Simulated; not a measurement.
# YbMnGe single point

Input file of the program:

```yaml
crystal:
  lattice:
    - [7.197221, 0.0, 0.0]
    - [0.0, 4.255335, 0.0]
    - [0.0, 0.0, 7.938141]
  atoms:
    - { symbol: Yb, position: [0.0157, 0.25, 0.6799] }
    - { symbol: Yb, position: [0.4843, 0.75, 0.1799] }
    - { symbol: Yb, position: [0.5157, 0.25, 0.8201] }
    - { symbol: Yb, position: [0.9843, 0.75, 0.3201] }
    - { symbol: Ge, position: [0.2775, 0.25, 0.3844] }
    - { symbol: Ge, position: [0.2225, 0.75, 0.8844] }
    - { symbol: Ge, position: [0.7775, 0.25, 0.1156] }
    - { symbol: Ge, position: [0.7225, 0.75, 0.6156] }
    - { symbol: Mn, position: [0.1383, 0.25, 0.0626] }
    - { symbol: Mn, position: [0.3617, 0.75, 0.5626] }
    - { symbol: Mn, position: [0.6383, 0.25, 0.4374] }
    - { symbol: Mn, position: [0.8617, 0.75, 0.9374] }
kpoints:
  mp_grid: { grid: [3, 5, 3], shift: [0, 0, 0] }
  band_path:
    path:
      - [0.0, 0.0, 0.0]
      - [0.5, 0.0, 0.0]
      - [0.5, 0.5, 0.0]
      - [0.0, 0.5, 0.0]
      - [0.0, 0.0, 0.0]
      - [0.0, 0.0, 0.5]
      - [0.5, 0.0, 0.5]
      - [0.5, 0.5, 0.5]
      - [0.0, 0.5, 0.5]
      - [0.0, 0.0, 0.5]
      - [0.5, 0.0, 0.0]
    npoints: 6
magnetization:
  spin_polarized: false
scf:
  occupations: { method: gaussian, width: 0.0117 }
  lower_state_search: "off"
  max_iter: 200
hamiltonian:
  pseudopotentials: { kind: paw }
  xc: r2scan
basis:
  ecutwfc: 500
  fft_grid_basis: typed
output:
  forces: true
  stress: true
  eigenvalues: true
  bader: true
  populations: true
  elf: true
  write_potential: true
  volumetric_format: npy
  dos:
    e_range: [-12, 8]
    de: 0.05
    projected: { site_lists: { Ge: [Ge], Mn: [Mn], Yb: [Yb] } }
checkpoint:
  read: saved_state
```

The run starts from an earlier solution of this cell. 

Excerpt of what it printed:

```
Yb: projections on atomic orbitals take those of the free atom [Kr 4d10] 4f14 5s2 5p6 5d0 6s2, of charge +0.00 (hamiltonian.pseudopotentials.projection_atoms); the dataset's partial waves leave at most 1.5e-4 of an orbital's norm unspanned inside its sphere
Pseudopotentials: kind: paw
Pseudopotential: Yb, paw, valence charge 24, recommended cutoff 500 eV (meta_gga), Yb.paw
Pseudopotential: Ge, paw, valence charge 14, recommended cutoff 500 eV (meta_gga), Ge.paw
Pseudopotential: Mn, paw, valence charge 15, recommended cutoff 500 eV (meta_gga), Mn.paw
Functional definition: r2SCAN
  exchange = r2scan_x(k0 = k0, k1 = k1, a1 = a1)
  correlation = r2scan_c
Crystal: 12 atoms, lattice volume = 243.118 Å³
Basis set: ecut = 500 eV, 6149 PW (Γ), exchange–correlation on 216×128×240 points (64 copies of the dense FFT grid, shifted against one another)
Bands: 128, of which v1, the nominal top of the filled ones, is band 106 counted from 1 (105 counted from 0)
Symmetry: 8 space group operations
Space group: Pnma (ITA 62), of the structure as read, at distance tolerance 6.2e-5 Å
k-points: 12 of 45
Initial density: read from a saved state, or passed on in memory by an earlier SCF of this step, an earlier step, the calling program or the single point that the run made first
Functional: x = r2scan, c = r2scan; τ floored in thin density (d = 2e-4 eV/Å³)
SCF iter   1: F=-88049.6592 eV  Δρ=6.67e-3  dr2=5.28e-2  dr2_τ=8.59e-3
SCF iter   2: F=-88040.3517 eV  Δρ=5.33e-2  dr2=7.86e0  dr2_τ=2.93e-2  recentre
SCF iter   3: F=-88049.6551 eV  Δρ=6.58e-3  dr2=5.90e-2  dr2_τ=5.85e-3  defer=172
SCF iter   4: F=-88049.6961 eV  Δρ=4.94e-3  dr2=2.16e-2  dr2_τ=4.81e-3  defer=172
SCF iter   5: F=-88049.7135 eV  Δρ=2.99e-3  dr2=4.98e-3  dr2_τ=2.37e-3  defer=172
SCF iter   6: F=-88049.7132 eV  Δρ=1.87e-3  dr2=4.46e-3  dr2_τ=4.51e-4  defer=172
SCF iter   7: F=-88049.7160 eV  Δρ=1.31e-3  dr2=1.48e-3  dr2_τ=1.53e-4  defer=172
SCF iter   8: F=-88049.7099 eV  Δρ=1.72e-3  dr2=6.60e-3  dr2_τ=6.06e-5  defer=172  recentre
SCF iter   9: F=-88049.7168 eV  Δρ=7.80e-4  dr2=7.15e-4  dr2_τ=8.11e-6  defer=172
SCF iter  10: F=-88049.7171 eV  Δρ=4.19e-4  dr2=4.20e-4  dr2_τ=2.09e-6  defer=172
SCF iter  11: F=-88049.7175 eV  Δρ=1.55e-4  dr2=1.85e-5  dr2_τ=2.37e-6  defer=172
SCF iter  12: F=-88049.7177 eV  Δρ=9.17e-5  dr2=6.76e-6  dr2_τ=2.77e-7  defer=172
SCF iter  13: F=-88049.7176 eV  Δρ=2.09e-4  dr2=1.27e-4  dr2_τ=6.94e-7  defer=172  recentre
SCF iter  14: F=-88049.7177 eV  Δρ=1.12e-4  dr2=3.53e-5  dr2_τ=3.75e-7  defer=172
SCF iter  15: F=-88049.7177 eV  Δρ=2.01e-5  dr2=4.06e-7  dr2_τ=1.23e-8  defer=172
SCF iter  16: F=-88049.7177 eV  Δρ=1.63e-5  dr2=7.77e-7  dr2_τ=4.35e-9  defer=172
SCF iter  17: F=-88049.7177 eV  Δρ=1.16e-5  dr2=2.27e-7  dr2_τ=9.13e-9  defer=172
SCF iter  18: F=-88049.7177 eV  Δρ=9.08e-6  dr2=2.33e-7  dr2_τ=1.10e-9  defer=172
SCF iter  19: F=-88049.7177 eV  Δρ=2.96e-6  dr2=1.67e-8  dr2_τ=2.35e-10
Free energy (F): -88049.7177 eV
Harris-Foulkes:  -88049.7177 eV  (|F-HF|=1.37e-8)
Internal energy: -88049.7159 eV  (E = F + TS)
E sigma→0 (E₀):  -88049.7168 eV
Entropy (-TS):   -0.0018 eV (-0.149 meV/atom)
Fermi energy:    12.8099 eV
--- Per-component energies (eV) ---
  E_band       = -1272.7628
  E_kinetic    = 3098.4835
  E_local      = -39206.7405  (includes V_loc(G=0)·N_el)
  E_nonlocal   = 4789.1882
  E_hartree    = 16907.3388
  E_xc         = -1360.9479
  E_vxc        = -1837.9355  (∫ρ·V_xc dr)
  E_paw        = -42807.1068  (= ΣΔE_a)
  E_vpaw       = -2046.5691  (= ΣTr[D̂ρ^β])
  E_aug_tail   = 0.0000  (compensation charges beyond the density's cutoff)
  E_vtau       = 116.1523  (kinetic-family band-sum trace: ∫τ·v_τ [+ j·A + Jᵃ·Aᵃ] dr)
  E_ewald      = -29467.8527
  E_core_change = -2.0784  (= ΣΔE_core)
  E_smearing   = -0.0018  (= −TS)
--- Forces (eV/Å), atoms counted from 1 ---
  atom   1  Yb    -0.0384     0.0000     0.3889
  atom   2  Yb     0.0384     0.0000     0.3889
  atom   3  Yb    -0.0384     0.0000    -0.3889
  atom   4  Yb     0.0384     0.0000    -0.3889
  atom   5  Ge     0.8920     0.0000     0.2461
  atom   6  Ge    -0.8920     0.0000     0.2461
  atom   7  Ge     0.8920     0.0000    -0.2461
  atom   8  Ge    -0.8920     0.0000    -0.2461
  atom   9  Mn    -0.6490     0.0000    -0.5605
  atom  10  Mn     0.6490     0.0000    -0.5605
  atom  11  Mn    -0.6490     0.0000     0.5605
  atom  12  Mn     0.6490     0.0000     0.5605
--- Stress (GPa, compression-positive) ---
      -10.4705       0.0000       0.0000
        0.0000     -15.4537       0.0000
        0.0000       0.0000     -12.1148
  P = ⅓ Tr σ = -12.6796 GPa (-126.796 kbar)
--- Löwdin populations: 12 sites ---
  site symbol       q [e]
     0     Yb     24.0867
     1     Yb     24.0867
     2     Yb     24.0867
     3     Yb     24.0867
     4     Ge     14.3511
     5     Ge     14.3511
     6     Ge     14.3511
     7     Ge     14.3511
     8     Mn     14.3999
     9     Mn     14.3999
    10     Mn     14.3999
    11     Mn     14.3999
  spilling = 0.0031 (of n_electrons = 212.0000)
--- Bader charges: 12 sites ---
  site symbol  charge [e]  shift [e]
     0     Yb      1.3666     0.0000
     1     Yb      1.3665     0.0000
     2     Yb      1.3665     0.0000
     3     Yb      1.3665     0.0000
     4     Ge     -1.2893     0.0005
     5     Ge     -1.2893     0.0005
     6     Ge     -1.2893     0.0005
     7     Ge     -1.2893     0.0005
     8     Mn     -0.0772     0.0005
     9     Mn     -0.0772     0.0005
    10     Mn     -0.0772     0.0005
    11     Mn     -0.0772     0.0005
```

Origin: a database entry at a rescaled volume. Caveats: no spin polarisation, so a magnetic state may lie lower; atoms or cell far from equilibrium; f levels without a U or exact exchange are poorly placed.

The run behind this (12 atoms in its input) took 5 min of wall time on one thread (processor not recorded). The program was a development build.
